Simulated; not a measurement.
Crystal: Bi2Pd (Urvantsevite).

```
Bi Pd
1.0
    -1.68100    1.68100    6.49150
     1.68100   -1.68100    6.49150
     1.68100    1.68100   -6.49150
Bi Pd
2 1
Direct
  0.63700 0.63700 0.00000
  0.36300 0.36300 0.00000
  0.00000 0.00000 0.00000
```

Base run:

| Property | Result |
| --- | --- |
| Program | unnamed code |
| Functional | PBE |
| Potentials or basis | built-in PAW |
| Cutoff | 420 eV (not typed: the program's choice for these potentials) |
| k mesh | 11 × 11 × 11 |
| Occupations | fermi-dirac, width 0.05 eV |
| Spin | no spin polarisation |

Its results: band gap on the k mesh none (metal or under the smearing width); pressure 3.1 GPa; largest force 0.106 eV/Å.

Q: The run is repeated on the same cell with these changes: functional from PBE to LDA. What comes out?

A: Band gap on the k mesh none (metal or under the smearing width); pressure -3.6 GPa; largest force 0.283 eV/Å.

LDA binds more tightly than PBE, so the same cell stands under less pressure.

Caveats: spin-orbit coupling is left out, which moves the levels of the heavy elements; the PAW data sets come from PBE, with cores solved anew for the run's functional, which leaves a small shift of forces and pressure (some runs).

Wall-clock times with 3 atoms in the input: LDA band structure, 7.7 s; PBE band structure, 8.1 s. They ran on 2 threads of Intel Xeon Platinum 8375C (Ice Lake). The times give a sense of scale, and aren't a controlled comparison. The hosts were shared, so the times are rough. The program was a development build.
